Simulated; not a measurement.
Zone-centre phonons of Ta₂C at 3 GPa: input and output

Computed with DFT PBE, scalar-relativistic, plane waves, PAW.

Launched with:
```bash
dft run input.yaml --threads 1 --pin off --max-ram 3072MiB --backend cpu --events-out ev --progress --plain --runs-dir out
```

Input (bare energies are in eV):
```yaml
crystal:
  lattice:
    - [3.1108233992, 0.0, 0.0]
    - [-1.5554116996, 2.6940520904, 0.0]
    - [0.0, 0.0, 4.9424754652]
  atoms:
    - { symbol: Ta, position: [0.3333333333, 0.6666666667, 0.2532614015] }
    - { symbol: Ta, position: [0.6666666667, 0.3333333333, 0.7467385985] }
    - { symbol: C, position: [0.0, 0.0, 0.0] }
basis:
  ecutwfc: 420
kpoints:
  mp_grid: { grid: [18, 18, 8] }
hamiltonian:
  xc: pbe
scf:
  occupations: { method: fermi_dirac, width: 0.15 }
output:
  eigenvalues: true
phonons:
  method: dfpt
  eigenvectors: true
```

Results section of the output:
```
--- Phonons (Γ-DFPT): 4 representative perturbations + reference, on 695 of 2592 k-points (Σ response iterations 12) ---
  k mesh reduced under 2 symmetry operations, with k and −k counted as one. Each operation leaves every solved perturbation unchanged. A smaller set is not used because it would not reduce the number of displacements ...
  ASR residual: 5.390e-4 → 0.000e0 eV/Å²; symmetrization residual: 1.027e-6 eV/Å²
  ASR residual per site (eV/Å²): 5.39e-4 5.39e-4 6.34e-5
  Γ frequencies (cm⁻¹): 0.00 0.00 0.00 126.46 126.46 215.97 634.96 653.62 653.62
  non-analytic LO–TO correction: not included (Born effective charges unavailable; polar crystals: no LO–TO splitting at Γ)
```

It took 3.9 min on 1 thread of Intel(R) Xeon(R) Platinum 8488C (Sapphire Rapids), on a shared host, peak memory 1.8 GiB.

In a metal, frequencies and elastic constants depend on the k mesh and the smearing, soft modes and shear constants most. Spin–orbit coupling is left out, which can shift energies with elements as heavy as these.